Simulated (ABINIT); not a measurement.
Here is an ABINIT 10.8.3 (patched build) calculation.

run.abi

```
pp_dirpath "./"
pseudos "Y.upf, Se.upf"

acell 4.0326299731 4.0326299731 4.0326299731 Angstrom
rprim
     0.0000000000     0.7071067812     0.7071067812
     0.7071067812     0.0000000000     0.7071067812
     0.7071067812     0.7071067812     0.0000000000
ntypat 2
znucl 39 34
natom 2
typat 1 2
xred
     0.5000000000     0.5000000000     0.5000000000
     0.0000000000     0.0000000000     0.0000000000

ecut 43.0

kptopt 1
ngkpt 6 6 6
nshiftk 1
shiftk 0.0 0.0 0.0

ixc -116133

nband 18
occopt 3
tsmear 0.05 eV

nstep 100
tolvrs 1.0e-10

iomode 3
prtwf 0
prtden 0
prteig 0
prtebands 0
enunit 2
```

Potentials or basis: PseudoDojo NC SR PBEsol v0.4.1 standard.

The run is started by

```sh
$ abinit run.abi > log 2>&1
```

Task: Predict the band gap on the k mesh.

Result: None (metal or under the smearing width).

Task: What does it give for the pressure?

Result: -0.6 GPa.

The PBEsol single point behind this (2 atoms in its input) needed 22 s of wall time on one thread of AMD EPYC 9R45 (Zen 5). The host was shared, so the time is rough.
